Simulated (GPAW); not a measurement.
Crystal: NbRh.

```
Rh Nb
1.0
     2.84200    0.00000    0.00000
     0.00000    2.84200    0.00000
     0.00000    0.00000    3.80900
Rh Nb
1 1
Direct
  0.50000 0.50000 0.50000
  0.00000 0.00000 0.00000
```

| Quantity | Value |
| --- | --- |
| Program | GPAW 26.7.0 |
| Task | relaxation of cell and atoms |
| Functional | PBEsol |
| Dispersion | D3(BJ) |
| Potentials or basis | PAW data sets generated in the run's folder for this functional |
| Cutoff | 600 eV |
| Basis | pw |
| k mesh | 8 × 8 × 6 |
| Occupations | fermi-dirac, width 0.05 eV |
| Spin | no spin polarisation |

At the start: pressure -8.1 GPa; volume 15.38 Å³/atom.

Problem. How do energy, volume and symmetry change on relaxing?

Solution. Over 6 steps the energy falls by 13.2 meV/atom and the volume is 14.88 Å³/atom (-3.3 %); space group P4/mmm (No. 123, to 0.05 Å).

Step by step:
```
step  energy change (eV)  largest force (eV/Å)  pressure (GPa)  volume (Å³)
   1              0.0000                0.0000           -8.05        30.77
   2             -0.0196                0.0000           -4.20        30.26
   3             -0.0264                0.0000            0.18        29.74
   4             -0.0264                0.0000            0.01        29.75
   5             -0.0265                0.0000           -0.14        29.77
   6             -0.0264                0.0000           -0.09        29.76
```

Final structure:
```cif
data_structure
_symmetry_space_group_name_H-M 'P 1'
_symmetry_Int_Tables_number 1
_cell_length_a 2.8071
_cell_length_b 2.8071
_cell_length_c 3.7766
_cell_angle_alpha 90.000
_cell_angle_beta 90.000
_cell_angle_gamma 90.000
_cell_volume 29.76
loop_
_atom_site_label
_atom_site_type_symbol
_atom_site_fract_x
_atom_site_fract_y
_atom_site_fract_z
_atom_site_occupancy
Rh1 Rh 0.50000 0.50000 0.50000 1
Nb1 Nb 0.00000 0.00000 0.00000 1
```

Caveat: the real-space grid changes only in steps as the cell moves; pairwise dispersion overbinds metals, which lowers pressure and volume.

Time and hardware: the PBEsol+D3(BJ) cell relaxation behind this (2 atoms in its input) took 2 min (wall time) on one thread of Arm Neoverse V2. The host was shared with other jobs, which can slow a run.
